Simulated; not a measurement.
## Rb₂CO₃ — 87Rb nuclear quadrupole resonance

Cell: a structure deposited in the COD whose atoms were relaxed with PBE, the cell held.

```cif
data_Rb2CO3
_symmetry_space_group_name_H-M 'P2_1/c'
_symmetry_Int_Tables_number 14
_cell_length_a 5.8745
_cell_length_b 10.1290
_cell_length_c 7.3073
_cell_angle_alpha 90.000
_cell_angle_beta 97.292
_cell_angle_gamma 90.000
loop_
_atom_site_label
_atom_site_type_symbol
_atom_site_symmetry_multiplicity
_atom_site_Wyckoff_symbol
_atom_site_fract_x
_atom_site_fract_y
_atom_site_fract_z
Rb1 Rb 4 e 0.2612 0.7705 0.5284
Rb5 Rb 4 e 0.2414 0.4178 0.6966
C C 4 e 0.2475 0.4173 0.2547
O13 O 4 e 0.0653 0.3484 0.2752
O17 O 4 e 0.2619 0.5389 0.3135
O21 O 4 e 0.4143 0.3650 0.1791
```

One atom of each set is listed.

The numbers come from a DFT calculation (PBE, plane waves and PAW, scalar-relativistic, 420 eV cutoff, Γ-centred 4×2×3 k-points, Fermi–Dirac smearing 0.02 eV).

87Rb: I = 3/2, Q = 133.5 mb (year-2017 value). Static lattice, zero field.

(1) At which frequencies do the 87Rb NQR lines lie?

(2) And for ⁸⁵Rb (I = 5/2, Q = 276.0 mb) on Rb5?

Answers

(1) For I = 3/2 there is one line, ν = (|C_Q|/2)(1 + η²/3)^½.

```tsv
site	atoms	V_zz (10²¹ V/m²)	C_Q (MHz)	η	line frequencies (MHz)
Rb1	4	2.79	9.01	0.72	4.88
Rb5	4	6.14	19.8	0.29	10.0
```

(2) C_Q scales with Q to 40.9 MHz, with lines at 6.69, 12.1 MHz.

Without spin–orbit coupling (the program notes it for Rb) the gradients can shift by some per cent, and by up to a factor of two, as the program warns.

The relaxation (7 steps) took 74 s of wall time (4.8 min of CPU time) and 1.5 GiB at its peak, on 4 threads of Arm Neoverse V1 (aarch64; 8 cores open to the job, memory cap 8.0 GiB, no GPU), a shared host with a load of 0.5 a core.
